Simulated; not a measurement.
# NaCNO: what symmetry allows forces and stress to be

```
CELL_PARAMETERS angstrom
4.60003 -4.93793 0.02527
4.60003 4.93793 0.02527
-4.26243 0.00000 4.50777
ATOMIC_POSITIONS crystal
Na 0.99167 0.99167 0.46895
C 0.99488 0.99488 0.00596
N 0.15401 0.15401 0.31474
O 0.83944 0.83944 0.66035
```

Theory: DFT PBEsol, scalar-relativistic, plane waves, PAW.

Cutoff 420 eV; k points 4×4×6 on the computed 4-atom cell (Γ-centred); Gaussian smearing, width 0.02 eV; no spin polarisation.

This distorted cell has space group Cm, with 2 operations.

Task: Without a calculation: in which directions can each atom feel a force?

Result: A force must be left unchanged by every operation that keeps its atom in place, so it lies in the space that those operations leave fixed. Atoms that the group maps onto each other feel forces of one size.
| atom | site symmetry | operations at the site | equivalent to atom | allowed force (Cartesian) |
| --- | --- | --- | --- | --- |
| Na1 | m | 2 | 1 | in the plane normal to (0.00, 1.00, 0.00) |
| C2 | m | 2 | 2 | in the plane normal to (0.00, 1.00, 0.00) |
| N3 | m | 2 | 3 | in the plane normal to (0.00, 1.00, 0.00) |
| O4 | m | 2 | 4 | in the plane normal to (0.00, 1.00, 0.00) |

That leaves 8 independent force components of 12, tied by 2 conditions that the forces sum to zero, so 6 remain. A relaxation in this cell that keeps the symmetry moves the atoms in these directions alone.

Task: And the stress tensor?

Result: It must be invariant under the point group, which leaves 4 independent components: yz, xy vanish.

Task: Do the computed values obey this?

Result: Yes. Forces (eV/Å):
```
Na1  -0.500   0.000   0.268
C2    1.734   0.000   2.151
N3   -1.254   0.000 -10.837
O4    0.020   0.000   8.418
```

Stress (GPa, compression positive, xx yy zz yz xz xy): -0.84 -0.12 -22.41 0.00 -0.68 0.00. The program imposes the same operations on density, forces and stress, so this confirms the analysis and is no independent test of the calculation.

The cell holds chains, and where no dispersion correction was added their binding is poorly described.

Cost: the PBEsol single point behind this (4 atoms in its input) needed 9.8 s (wall time) on one thread (processor not recorded). The command was `dft run input.yaml --threads 1 --pin off --max-ram 1331MiB --backend cpu --events-out ev --progress --plain --runs-dir out`. The program was a development build.
